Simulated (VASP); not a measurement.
Set up this calculation in VASP 6.6.1, as the native input.

- Task: relaxation of cell and atoms
- Functional: RPBE
- Dispersion: D3
- Potentials or basis: VASP PAW PBE potentials, release 64 (In_d, As)
- Cutoff: 600 eV
- k mesh: 7 × 7 × 4
- Occupations: fermi-dirac, width 0.05 eV
- Spin: no spin polarisation
- Further INCAR settings: ALGO = Normal; EDIFF = 1e-06; IBRION = 2; EDIFFG = -0.01; NSW = 40; ISIF = 3

The structure of InAs lies in POSCAR:

```
InAs
1.0
    4.3113997005      0.0000000000      0.0000000000
   -2.1556998503      3.7337816665      0.0000000000
    0.0000000000      0.0000000000      7.0887855800
In As
2 2
Direct
    0.3333333333      0.6666666667      0.0005881400
    0.6666666667      0.3333333333      0.5005881400
    0.3333333333      0.6666666667      0.3749118600
    0.6666666667      0.3333333333      0.8749118600
```

Measurements of this composition are mostly on another form, of space group No. 216.

One way to write it, as run:

INCAR

```
  PREC = Accurate
  ENCUT = 600
  EDIFF = 1E-6
  ISMEAR = -1
  SIGMA = 0.05
  LREAL = False
  LASPH = True
  NELM = 80
  ALGO = Normal
  ISIF = 3
  LWAVE = False
  LCHARG = False
  GGA = RP
  IVDW = 11
  IBRION = 2
  NSW = 40
  EDIFFG = -0.01
```

KPOINTS

```
regular mesh
0
Gamma
  7 7 4
```

Potentials or basis: VASP PAW PBE potentials, release 64 (In_d, As).

Command:

```console
$ cat potpaw_PBE.64/In_d/POTCAR potpaw_PBE.64/As/POTCAR > POTCAR
$ mpirun -np 1 vasp_std > vasp.out
```

It gave:

```json
{"Relaxed volume": "29.33 Å³/atom", "Relaxed cell": "a = 4.353 Å, b = 4.353 Å, c = 7.151 Å, α = 90.00°, β = 90.00°, γ = 120.00°", "Space group after relaxing (to 0.05 Å)": "P6_3mc (No. 186)", "Energy gained by relaxing": "3.6 meV/atom", "Ionic steps": "3", "Pressure after relaxing": "0.0 GPa", "Largest force after relaxing": "0.009 eV/Å", "Band gap on the k mesh": "none (metal or under the smearing width)", "Dispersion energy per atom": "-0.310 eV"}
```

Caveat: the PAW data sets were made with another functional, which shifts forces and pressure a little; pairwise dispersion overbinds metals, which lowers pressure and volume; this crystal is a semiconductor, whose small gap the functional closes, so the metal is an error of the method.

Wall time 110 s on 1 thread of AMD EPYC 9R45 96-Core Processor (Zen 5), on a shared host, peak memory 0.29 GiB.
